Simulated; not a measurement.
## SiRu under compression: one row to predict

It was relaxed at this level from a Materials Project cell.

These are results of an electronic-structure code, DFT PBE, scalar-relativistic, plane waves, PAW, not measurements. Cutoff 420 eV, Γ-centred 18×18×18 mesh (2-atom cell), Gaussian smearing of 0.10 eV, no spin polarisation.

```cif
data_structure
_symmetry_space_group_name_H-M 'P 1'
_symmetry_Int_Tables_number 1
_cell_length_a 2.9365
_cell_length_b 2.9365
_cell_length_c 2.9365
_cell_angle_alpha 90.000
_cell_angle_beta 90.000
_cell_angle_gamma 90.000
_cell_volume 25.32
loop_
_atom_site_label
_atom_site_type_symbol
_atom_site_fract_x
_atom_site_fract_y
_atom_site_fract_z
_atom_site_occupancy
Si1 Si 0.50000 0.50000 0.50000 1
Ru1 Ru 0.00000 0.00000 0.00000 1
```

The cell was set to several volumes, with shape and atoms relaxed at each where symmetry leaves them free. Pressure is positive in compression, and energies count from the lowest row. No row has a gap on its mesh.

| row | V (Å³/atom) | P (GPa) | ΔE (meV/atom) |
| --- | --- | --- | --- |
| 1 | 11.142 | 43.63 | 184.0 |
| 2 | 11.522 | 29.82 | 97.5 |
| 3 | 11.901 | ? | ? |
| 4 | 12.281 | 8.35 | 9.7 |
| 5 | 12.661 | 0.00 | 0.0 |
| 6 | 13.041 | -7.05 | 8.6 |
| 7 | 13.421 | -12.97 | 32.6 |
| 8 | 13.927 | -19.37 | 84.2 |

**Question.** Find B = −V·ΔP/ΔV from rows 4 and 6 and from rows 1 and 2, and from the two its slope B′ and its value B0 at zero pressure.

**Answer.** Rows 4 and 6 give −(12.281 + 13.041)/2 × (-7.05 − (8.35))/(13.041 − 12.281) = 256.6 GPa at a mean pressure of 0.65 GPa. Rows 1 and 2 give −(11.142 + 11.522)/2 × (29.82 − (43.63))/(11.522 − 11.142) = 411.8 GPa at a mean pressure of 36.73 GPa. So B′ = (411.8 − 256.6)/(36.73 − (0.65)) = 4.30 and B0 = 256.6 − 4.30 × (0.65) = 253.8 GPa. A third-order Birch–Murnaghan fit to all the energies gives B0 = 254.7 GPa and B′ = 4.6.

**Question.** Estimate the pressure and energy of row 3.

**Answer.** From row 5, V0 = 12.661 × (1 + (0.00)/253.8) = 12.661 Å³/atom. Murnaghan's form P = (B0/B′)·[(V0/V)^B′ − 1] gives (253.8/4.30) × [(12.661/11.901)^4.30 − 1] = 18.00 GPa; the computed pressure is 18.20 GPa, so the estimate is off by -0.20 GPa. The work of compression from row 4, with the mean of the two pressures, gives ΔE = 9.7 + (18.00 + 8.35)/2 × (12.281 − 11.901)/160.2 × 1000 = 41.0 meV/atom (1 eV/Å³ = 160.2 GPa); the computed value is 40.9 meV/atom.

All volumes keep the k mesh of the relaxed cell. A structure relaxed within its symmetry needn't be a true minimum.

Wall-clock times with 2 atoms in the input, where recorded: PBE single point (7 runs), 2.5 to 3 s each; PBE cell relaxation, 12 s. They ran on one thread of Intel Xeon Platinum 8488C (Sapphire Rapids). Launch command: `dft run input.yaml --threads 1 --pin off --max-ram 2560MiB --backend cpu --events-out ev --progress --plain --runs-dir out`. Each time covers all that its run computed. The hosts were shared, so the times are rough. The program was a development build.
